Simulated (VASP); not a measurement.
Write the native input for VASP 6.6.1 that does the following.

```
Task                   : single point
Functional             : LDA
Potentials or basis    : VASP PAW LDA potentials, release 64 (Tl_d, Cl)
Cutoff                 : 520 eV
k mesh                 : 8 × 8 × 8
Occupations            : gaussian, width 0.05 eV
Spin                   : no spin polarisation
Dipole correction      : no
Further INCAR settings : ALGO = Normal; EDIFF = 1e-06; NBANDS = 17
```

The structure of TlCl lies in POSCAR:

```
TlCl
1.0
    3.8340000000      0.0000000000      0.0000000000
    0.0000000000      3.8340000000      0.0000000000
    0.0000000000      0.0000000000      3.6806400000
Tl Cl
1 1
Direct
    0.0000000000      0.0000000000      0.0000000000
    0.5000000000      0.5000000000      0.5000000000
```

The cell isn't the ideal one: strain +0.000 along x and y, -0.040 along z, atoms carried along.

These files were run (other wordings do the same):

INCAR

```
ALGO     = Normal         # electronic algorithm
EDIFF    = 1E-6           # SCF threshold, eV
ENCUT    = 520            # plane-wave cutoff, eV
GGA      = CA             # functional
ISIF     = 2              # what is computed and relaxed
ISMEAR   = 0              # smearing method
LASPH    = True           # aspherical terms in the spheres
LCHARG   = False          # write CHGCAR
LREAL    = False          # projectors in reciprocal space
LWAVE    = False          # write WAVECAR
NBANDS   = 17             # bands
NELM     = 60             # most SCF steps
PREC     = Accurate       # precision mode
SIGMA    = 0.05           # smearing width, eV
```

KPOINTS

```
k-points
0
Gamma
  8 8 8
```

Potentials or basis: VASP PAW LDA potentials, release 64 (Tl_d, Cl).

The run is started by

```sh
$ cat potpaw_LDA.64/Tl_d/POTCAR potpaw_LDA.64/Cl/POTCAR > POTCAR
$ mpirun -np 1 vasp_std > vasp.out
```

Results of the run:

```json
{"Pressure": "-2.2 GPa", "Band gap on the k mesh": "1.55 eV, indirect (least direct gap 1.62 eV)"}
```

Caveat: spin-orbit coupling is left out, which as a rule narrows the gap of such compounds by several tenths of an eV.

Run time: 19 s on 1 thread of Intel(R) Xeon(R) 6975P-C (Granite Rapids), on a shared host, peak memory 0.19 GiB.
